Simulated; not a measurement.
Runs of the program on TePb. It takes space group Fm-3m (No. 225, cubic). Conventional cell: a = 6.462 Å, b = 6.462 Å, c = 6.462 Å, α = 90.00°, β = 90.00°, γ = 90.00°. Around Pb (site symmetry m-3m) lie 6 Te at 3.23 Å. Te (site symmetry m-3m) has 6 Pb at 3.23 Å as nearest neighbours.

```csv
task,level,potentials or basis,cell,k mesh,cutoff (eV),smearing,basis error allowed,mesh quality,gap on the mesh (eV),pressure (GPa),V0 of scaled cells (Å³/atom),B0 (GPa)
single point,HSE06,all-electron PAW datasets made for the crystal,as given,4 × 4 × 4,290,fermi-dirac 0.05 eV,-,coarse,1.11,1.2,-,-
equation of state,r2SCAN,"all-electron LAPW, scalar-relativistic",as given,7 × 7 × 7,-,fermi-dirac 0.05 eV,0.001 eV/atom,not flagged,-,-,(b),(a)
equation of state,PBEsol,"all-electron LAPW, scalar-relativistic",as given,7 × 7 × 7,-,fermi-dirac 0.05 eV,0.001 eV/atom,not flagged,-,-,33.42,45
band structure,r2SCAN,"all-electron LAPW, scalar-relativistic",as given,7 × 7 × 7,179,fermi-dirac 0.05 eV,0.001 eV/atom,not flagged,-,(c),-,-
elastic constants,PBEsol,"all-electron LAPW, scalar-relativistic",as given,5 × 5 × 5,194,fermi-dirac 0.05 eV,0.001 eV/atom,not flagged,-,-0.4,-,-
band structure,RPBE,"all-electron LAPW, scalar-relativistic",as given,7 × 7 × 7,179,fermi-dirac 0.05 eV,0.001 eV/atom,not flagged,-,3.7,-,-
band structure,BLYP,"all-electron LAPW, scalar-relativistic",as given,7 × 7 × 7,179,fermi-dirac 0.05 eV,0.001 eV/atom,not flagged,-,5.3,-,-
band structure,PBEsol,"all-electron LAPW, scalar-relativistic",as given,7 × 7 × 7,179,fermi-dirac 0.05 eV,0.001 eV/atom,not flagged,-,-0.4,-,-
single point,PBE0,all-electron PAW datasets made for the crystal,as given,4 × 4 × 4,290,fermi-dirac 0.05 eV,-,coarse,1.70,1.2,-,-
relaxation of cell and atoms,PBEsol+D4,"all-electron LAPW, scalar-relativistic",relaxed,7 × 7 × 7,-,fermi-dirac 0.05 eV,0.001 eV/atom,not flagged,-,0.0,-,-
```

Alike in all rows: no spin polarisation.

**Question.** Estimate the missing entries.

**Answer.** (a) 42; (b) 34.88; (c) 1.5.

Caveats: some runs use coarse meshes; spin-orbit coupling is left out, which moves the levels of the heavy elements (some runs); spin-orbit coupling is left out, which as a rule narrows the gap of such compounds by several tenths of an eV (some runs).

A k mesh can miss the band edges, and the runs leave out spin-orbit coupling on Pb, Te.

The runs don't all hold the same shells in valence.

Runs at the PBE level aren't shown here.

Run times: 10 timed runs behind this (inputs of 2 atoms) took 12 to 78 s of wall time each (median 31 s), on one thread of various Arm Neoverse and Intel Xeon processors. Among them: RPBE band structure, 12 s; BLYP band structure, 17 s; PBEsol+D4 cell relaxation, 23 s; PBEsol elastic-constant run, 38 s; PBEsol equation of state, 53 s; r2SCAN equation of state, 78 s. The times give a sense of scale, and aren't a controlled comparison. The hosts were shared with other jobs. The program was a development build.
